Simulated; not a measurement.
A run of the program:

Contents of input.yaml:

```yaml
crystal:
  lattice:
    - [1.632875675, -2.29749265, 0.0]
    - [1.632875675, 2.29749265, 0.0]
    - [0.0, 0.0, 4.68412869]
  atoms:
    - { symbol: Ta, position: [0.01384, -0.000549, -0.000349] }
    - { symbol: Ti, position: [0.504997, 0.502969, 0.500844] }
hamiltonian:
  xc: pbesol
  pseudopotentials: { kind: paw }
kpoints:
  mp_grid: { grid: [10, 10, 6] }
scf:
  occupations: { method: fermi_dirac, width: 0.05 }
output:
  forces: true
  stress: true
  eigenvalues: true
  write_density: true
  write_potential: true
  elf: true
  volumetric_format: npy
```

Potentials or basis: built-in PAW.

Launch:

```bash
$ dft run input.yaml --threads 2 --pin off --max-ram 5632MiB --backend cpu --events-out ev --progress --plain --runs-dir out
```

Hardware: 2 threads of Arm Neoverse V1, on a shared host.

Q: How long does it take, and how much memory?

A: Wall time 12 s on 2 threads of Arm Neoverse V1, with other jobs on the host, peak memory 0.48 GiB. Counts: scf iterations 8, plane waves 677, k points 304, bands 17.
